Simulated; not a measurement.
RuPbO3:

```
Pb Ru O
1.0
     4.00014    0.00000    0.00000
     0.00000    4.00014    0.00000
     0.00000    0.00000    4.00014
Pb Ru O
1 1 3
Direct
  0.50000 0.50000 0.50000
  0.00000 0.00000 0.00000
  0.50000 0.00000 0.00000
  0.00000 0.50000 0.00000
  0.00000 0.00000 0.50000
```

The cell comes from a database or a generator and needn't be the stable form of this composition.

```yaml
Program: an electronic-structure code
Task: single point
Functional: PBE
Potentials_or_basis: built-in PAW
Cutoff: "420 eV (not typed: the program's choice for these potentials)"
k_mesh: 7 × 7 × 7
Occupations: fermi-dirac, width 0.05 eV
Spin: no spin polarisation
```

On this cell: pressure -2.6 GPa; largest force zero by symmetry; band gap on the k mesh none (metal or under the smearing width).

The same run follows on a disturbed copy (atoms moved at random, drawn with an rms of 0.05 Å):

```
Pb Ru O
1.0
     4.00014    0.00000    0.00000
     0.00000    4.00014    0.00000
     0.00000    0.00000    4.00014
Pb Ru O
1 1 3
Direct
  0.50246 0.49711 0.49795
  0.00124 0.00959 0.99384
  0.49299 0.00062 0.00593
  0.00729 0.48984 0.99483
  0.00615 0.00473 0.50020
```

Problem. What does the disturbed cell give?

Solution. The energy (extrapolated to zero smearing) moves by +9.3 meV/atom; pressure -1.9 GPa; largest force 0.911 eV/Å; band gap on the k mesh none (metal or under the smearing width).

Forces on the atoms (eV/Å):
```
Pb  -0.061  0.089 -0.076
Ru  -0.238 -0.839  0.266
O    0.468 -0.050 -0.018
O   -0.088  0.864  0.028
O   -0.081 -0.064 -0.201
```

Stress tensor (GPa, compression positive):
```
-2.15 -0.03 -0.05
-0.03 -1.30  0.00
-0.05  0.00 -2.19
```

Timing: of two timed runs behind this (PBE single point; inputs of 5 atoms), the shorter took 8.1 s of wall time and the longer 43 s, on 2 threads of Intel Xeon at 2.5 GHz (Skylake/Cascade Lake). Launch command: `dft run input.yaml --threads 2 --pin off --max-ram 5120MiB --backend cpu --events-out ev --progress --plain --runs-dir out`. The hosts were shared, and the program was a development build.
